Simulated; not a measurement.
The following input was run with an electronic-structure code.

```yaml
crystal:
  lattice:
    - [2.5016804927, -4.3058397411, 0.0]
    - [2.5016804927, 4.3058397411, 0.0]
    - [-1.6846897359, 0.0, 5.0804825965]
  atoms:
    - { symbol: W, position: [0.00637629, 0.6693099, 0.0090724] }
    - { symbol: W, position: [0.3225142, 0.3225142, 0.98428515] }
    - { symbol: W, position: [0.6693099, 0.00637629, 0.0090724] }
    - { symbol: W, position: [0.508161, 0.508161, 0.52139123] }
    - { symbol: "N", position: [0.90618621, 0.90618621, 0.74986495] }
    - { symbol: "N", position: [0.25501403, 0.58801598, 0.74713123] }
    - { symbol: "N", position: [0.58801598, 0.25501403, 0.74713123] }
    - { symbol: "N", position: [0.41956254, 0.73587042, 0.25056135] }
    - { symbol: "N", position: [0.09632643, 0.09632643, 0.25292869] }
    - { symbol: "N", position: [0.73587042, 0.41956254, 0.25056135] }
basis:
  ecutwfc: 420
kpoints:
  mp_grid: { grid: [8, 8, 8] }
hamiltonian:
  xc: pbe
scf:
  occupations: { method: gaussian, width: 0.1 }
output:
  forces: true
  stress: true
  eigenvalues: true
relax:
  adjacent_minimum: "off"
  f_tol: 0.01
  max_steps: 40
```

Launched with
```bash
dft run input.yaml --threads 2 --pin off --max-ram 5120MiB --backend cpu --events-out ev --progress --plain --runs-dir out
```

Method: DFT PBE, scalar-relativistic, plane waves, PAW.

Abridged output (iterations and final results):

```
SCF iter   1: F=—  HF=-43847.849895 eV  |F-HF|=—  |Δ(HF+E_count)|=         —  Δρ=1.66e-2  dr2=6.34e-1  ethr=1.77e-3  ⟨swp⟩=7.1  Hψ=32458  notcnv=0  defer=1
SCF iter   2: F=—  HF=-43847.759320 eV  |F-HF|=—  |Δ(HF+E_count)|=   9.06e-2  Δρ=5.58e-3  dr2=1.73e-2  ethr=7.37e-4  ⟨swp⟩=2.0  Hψ=10150  notcnv=0  defer=493
SCF iter   3: F=—  HF=-43847.761872 eV  |F-HF|=—  |Δ(HF+E_count)|=   2.55e-3  Δρ=3.11e-3  dr2=5.65e-3  ethr=2.02e-5  ⟨swp⟩=2.0  Hψ=10566  notcnv=0  defer=493
SCF iter   4: F=—  HF=-43847.762959 eV  |F-HF|=—  |Δ(HF+E_count)|=   1.09e-3  Δρ=7.62e-4  dr2=9.37e-4  ethr=6.57e-6  ⟨swp⟩=2.7  Hψ=13667  notcnv=0  defer=493
SCF iter   5: F=—  HF=-43847.762892 eV  |F-HF|=—  |Δ(HF+E_count)|=   6.73e-5  Δρ=2.32e-4  dr2=5.90e-5  ethr=1.09e-6  ⟨swp⟩=2.0  Hψ=10751  notcnv=0  defer=493
SCF iter   6: F=—  HF=-43847.762900 eV  |F-HF|=—  |Δ(HF+E_count)|=   8.33e-6  Δρ=1.18e-4  dr2=2.31e-5  ethr=6.86e-8  ⟨swp⟩=2.0  Hψ=13943  notcnv=0  defer=494
SCF iter   7: F=—  HF=-43847.762898 eV  |F-HF|=—  |Δ(HF+E_count)|=   2.23e-6  Δρ=3.84e-5  dr2=2.54e-6  ethr=2.69e-8  ⟨swp⟩=2.0  Hψ=10561  notcnv=0  defer=494
SCF iter   8: F=-43847.762898 eV  HF=-43847.762898 eV  |F-HF|=5.06e-8  |Δ(HF+E_count)|=   1.78e-7  Δρ=1.42e-5  dr2=3.73e-7  ethr=2.91e-9  ⟨swp⟩=12.1  Hψ=35140  notcnv=0
SCF 1 converged in 8 iterations: F = -43847.762898 eV  dr2 = 3.73e-7
relax step   1: F+E_penalty+E_count = -43847.76289800 eV  Δ(F+E_penalty+E_count) = +0.000e0 eV  max|allowed force component| = 1.869e-1 eV/Å  Δτ_max = 0.0000 Å  (8 SCF iters, dr2 threshold 2.50e-6 eV, accepted)
Initial density: handed on by an earlier stage of this run
Initial wavefunctions: those handed on with the density
SCF iter   1: F=—  HF=-43847.766248 eV  |F-HF|=—  |Δ(HF+E_count)|=         —  Δρ=1.43e-3  dr2=1.42e-3  ethr=1.71e-6  ⟨swp⟩=2.0  Hψ=23002  notcnv=0  defer=452
SCF iter   2: F=—  HF=-43847.766065 eV  |F-HF|=—  |Δ(HF+E_count)|=   1.83e-4  Δρ=7.36e-4  dr2=3.85e-4  ethr=1.65e-6  ⟨swp⟩=2.2  Hψ=10129  notcnv=0  defer=452
SCF iter   3: F=—  HF=-43847.765996 eV  |F-HF|=—  |Δ(HF+E_count)|=   6.86e-5  Δρ=3.06e-4  dr2=8.86e-5  ethr=4.48e-7  ⟨swp⟩=2.0  Hψ=10661  notcnv=0  defer=452
SCF iter   4: F=-43847.765980 eV  HF=-43847.765980 eV  |F-HF|=2.65e-7  |Δ(HF+E_count)|=   1.59e-5  Δρ=5.84e-5  dr2=2.12e-6  ethr=2.54e-9  ⟨swp⟩=11.3  Hψ=45728  notcnv=0
SCF 2 converged in 4 iterations: F = -43847.765980 eV  dr2 = 2.12e-6
relax step   2: F+E_penalty+E_count = -43847.76598002 eV  Δ(F+E_penalty+E_count) = -3.082e-3 eV  max|allowed force component| = 1.175e-1 eV/Å  Δτ_max = 0.0114 Å  (4 SCF iters, dr2 threshold 2.18e-6 eV, accepted)
SCF iter   1: F=—  HF=-43847.766665 eV  |F-HF|=—  |Δ(HF+E_count)|=         —  Δρ=4.56e-4  dr2=1.74e-4  ethr=1.83e-6  ⟨swp⟩=2.0  Hψ=14404  notcnv=0
SCF iter   2: F=—  HF=-43847.766696 eV  |F-HF|=—  |Δ(HF+E_count)|=   3.07e-5  Δρ=2.46e-4  dr2=4.68e-5  ethr=2.02e-7  ⟨swp⟩=2.0  Hψ=11242  notcnv=0
SCF iter   3: F=—  HF=-43847.766686 eV  |F-HF|=—  |Δ(HF+E_count)|=   1.05e-5  Δρ=8.65e-5  dr2=1.16e-5  ethr=5.44e-8  ⟨swp⟩=2.0  Hψ=11243  notcnv=0
SCF iter   4: F=-43847.766684 eV  HF=-43847.766684 eV  |F-HF|=8.97e-8  |Δ(HF+E_count)|=   2.05e-6  Δρ=1.91e-5  dr2=2.98e-7  ethr=1.00e-9  ⟨swp⟩=9.2  Hψ=42348  notcnv=0
SCF 3 converged in 4 iterations: F = -43847.766684 eV  dr2 = 2.98e-7
relax step   3: F+E_penalty+E_count = -43847.76668353 eV  Δ(F+E_penalty+E_count) = -7.035e-4 eV  max|allowed force component| = 1.440e-2 eV/Å  Δτ_max = 0.0037 Å  (4 SCF iters, dr2 threshold 8.63e-7 eV, accepted)
SCF iter   1: F=—  HF=-43847.766625 eV  |F-HF|=—  |Δ(HF+E_count)|=         —  Δρ=5.27e-5  dr2=2.75e-6  ethr=1.20e-8  ⟨swp⟩=2.0  Hψ=14405  notcnv=0
SCF iter   2: F=—  HF=-43847.766693 eV  |F-HF|=—  |Δ(HF+E_count)|=   6.87e-5  Δρ=2.28e-5  dr2=4.05e-7  ethr=3.20e-9  ⟨swp⟩=2.0  Hψ=12295  notcnv=0
SCF iter   3: F=—  HF=-43847.766693 eV  |F-HF|=—  |Δ(HF+E_count)|=   6.27e-8  Δρ=1.19e-5  dr2=1.16e-7  ethr=1.16e-10  ⟨swp⟩=7.8  Hψ=32261  notcnv=0
SCF iter   4: F=-43847.766693 eV  HF=-43847.766693 eV  |F-HF|=1.54e-9  |Δ(HF+E_count)|=   1.67e-8  Δρ=2.30e-6  dr2=7.25e-9  ethr=1.16e-10  ⟨swp⟩=4.9  Hψ=26076  notcnv=0
SCF 4 converged in 4 iterations: F = -43847.766693 eV  dr2 = 7.25e-9
relax step   4: F+E_penalty+E_count = -43847.76669341 eV  Δ(F+E_penalty+E_count) = -9.873e-6 eV  max|allowed force component| = 8.402e-3 eV/Å  Δτ_max = 0.0004 Å  (4 SCF iters, accepted)
SCF converged after 4 iterations
Free energy (F): -43847.766693 eV
Harris-Foulkes:  -43847.766693 eV  (|F-HF|=1.54e-9)
Internal energy: -43847.765701 eV  (E = F + TS)
E sigma→0 (E₀):  -43847.766197 eV
Entropy (-TS):   -0.000992 eV (-0.099 meV/atom)
Fermi energy:    16.739544 eV
--- Per-component energies (eV) ---
  E_band       = -499.879615
  E_kinetic    = 2586.987200
  E_local      = -4839.767080  (includes V_loc(G=0)·N_el)
  E_nonlocal   = 268.932081
  E_hartree    = 1755.029279
  E_xc         = -1429.710561
  E_vxc        = -1415.201089  (∫ρ·V_xc dr)
  E_paw        = -35010.330462  (= ΣΔE_a)
  E_vpaw       = -610.891087  (= ΣTr[D̂ρ^β])
  E_aug_tail   = 0.000393  (compensation charges beyond the density's cutoff)
  E_ewald      = -7178.906551
  E_smearing   = -0.000992  (= −TS)
--- Forces (eV/Å), atoms counted from 1 ---
  atom   1  W      0.00044264    -0.00038964     0.00050046
  atom   2  W      0.00119117     0.00000000     0.00181639
  atom   3  W      0.00044264     0.00038964     0.00050046
  atom   4  W      0.00048002     0.00000000     0.00840085
  atom   5  N     -0.00270907     0.00000000    -0.00367664
  atom   6  N     -0.00038865    -0.00119225    -0.00141322
  atom   7  N     -0.00038865     0.00119225    -0.00141322
  atom   8  N      0.00034437     0.00047082    -0.00149668
  atom   9  N      0.00025159     0.00000000    -0.00172978
  atom  10  N      0.00034437    -0.00047082    -0.00149668
--- Stress (GPa, compression-positive) ---
        2.871035       0.000000       0.097362
        0.000000       2.828618       0.000000
        0.097362       0.000000       2.094365
  P = ⅓ Tr σ = 2.5980 GPa (25.980 kbar)
--- Band table (eV; the first three rows and the last of 150) ---
  k-point 0: bands = ["-59.3199", "-58.3023", "-58.2397", "-58.1851", "-23.8316", "-23.5085", "-23.4926", "-22.8866", "-22.8630", "-22.7792", "-22.7606", "-22.5976", "-22.4674", "-22.4493", "-22.1961", "-22.1744", "-1.0639", "1.1526", "1.2316", "1.9464", "2.0069", "2.2576", "7.7512", "8.7811", "9.1543", "9.2750", "10.0742", "10.2561", "11.0272", "11.2206", "11.2503", "11.8655", "11.9408", "12.1004", "12.1630", "13.2647", "13.3535", "13.5518", "13.9056", "14.7845", "15.5412", "15.6049", "15.8181", "17.2916", "17.5885", "18.1619", "18.3343", "19.0646", "19.2134", "19.2686", "19.4864", "19.6144", "20.9379"]
  k-point 1: bands = ["-59.3198", "-58.3023", "-58.2397", "-58.1852", "-23.8204", "-23.5096", "-23.4915", "-22.8852", "-22.8641", "-22.7794", "-22.7618", "-22.6099", "-22.4676", "-22.4492", "-22.1959", "-22.1744", "-0.9902", "1.1687", "1.2103", "1.9571", "1.9994", "2.1021", "7.9438", "8.6965", "9.1663", "9.4932", "10.1536", "10.1903", "10.7615", "10.8983", "11.4244", "11.8659", "12.0959", "12.2515", "12.2793", "13.1680", "13.3151", "13.5904", "13.8972", "14.2494", "15.5891", "15.7002", "16.0796", "17.2817", "17.5170", "18.1781", "18.3317", "19.0084", "19.0829", "19.1261", "19.6364", "19.6957", "21.0222"]
  k-point 2: bands = ["-59.3197", "-58.3024", "-58.2397", "-58.1853", "-23.7919", "-23.5126", "-23.4887", "-22.8818", "-22.8669", "-22.7800", "-22.7650", "-22.6398", "-22.4683", "-22.4491", "-22.1956", "-22.1744", "-0.7854", "1.1617", "1.2092", "1.7132", "1.9798", "1.9863", "8.3488", "8.7476", "9.1741", "9.8521", "9.9622", "10.2782", "10.4979", "10.6462", "11.5705", "11.8059", "12.1185", "12.3450", "12.7367", "12.9702", "13.2715", "13.3913", "13.6339", "13.8792", "15.5820", "15.7164", "16.6043", "17.3051", "17.3076", "18.1713", "18.3237", "18.7682", "18.9158", "18.9173", "19.8607", "19.8854", "21.0891"]
  k-point 149: bands = ["-59.3194", "-58.2749", "-58.2569", "-58.1962", "-23.7559", "-23.5212", "-23.4891", "-23.0815", "-22.7404", "-22.7204", "-22.6073", "-22.5419", "-22.4681", "-22.3732", "-22.3699", "-22.3571", "0.5430", "0.6964", "1.0430", "1.1843", "1.7097", "1.7707", "8.4577", "9.1949", "9.8237", "9.9040", "10.0153", "10.3035", "10.7672", "10.9911", "11.2574", "11.6431", "11.6530", "11.7941", "11.8448", "13.1819", "13.2718", "13.5196", "13.8400", "13.8808", "14.7854", "14.9804", "15.1775", "17.7051", "17.9372", "18.2470", "19.2161", "19.6202", "19.8984", "20.0142", "20.0565", "20.1702", "20.4235"]
--- Relaxed structure (4 steps of the walk, 4 accepted, 0 SCFs on fresh bases) ---
  F+E_penalty+E_count = -43847.76669341 eV   max|allowed force component| = 8.402e-3 eV/Å
  atoms:
    - { symbol: W, position: [0.00602537, 0.66921028, 0.00858379] }
    - { symbol: W, position: [0.32300121, 0.32300121, 0.98405253] }
    - { symbol: W, position: [0.66921028, 0.00602537, 0.00858379] }
    - { symbol: W, position: [0.50831468, 0.50831468, 0.52277198] }
    - { symbol: N, position: [0.90771111, 0.90771111, 0.74948194] }
    - { symbol: N, position: [0.25291902, 0.58813566, 0.74701090] }
    - { symbol: N, position: [0.58813566, 0.25291902, 0.74701090] }
    - { symbol: N, position: [0.41967520, 0.73617728, 0.25078129] }
    - { symbol: N, position: [0.09616715, 0.09616715, 0.25294153] }
    - { symbol: N, position: [0.73617728, 0.41967520, 0.25078129] }
```

The relaxation met its thresholds.

The run took 2.4 min on 2 threads of Intel(R) Xeon(R) Platinum 8259CL CPU @ 2.50GHz (Skylake/Cascade Lake), on a shared host, peak memory 0.9 GiB.

Spin–orbit coupling is left out, which can shift energies with elements as heavy as these.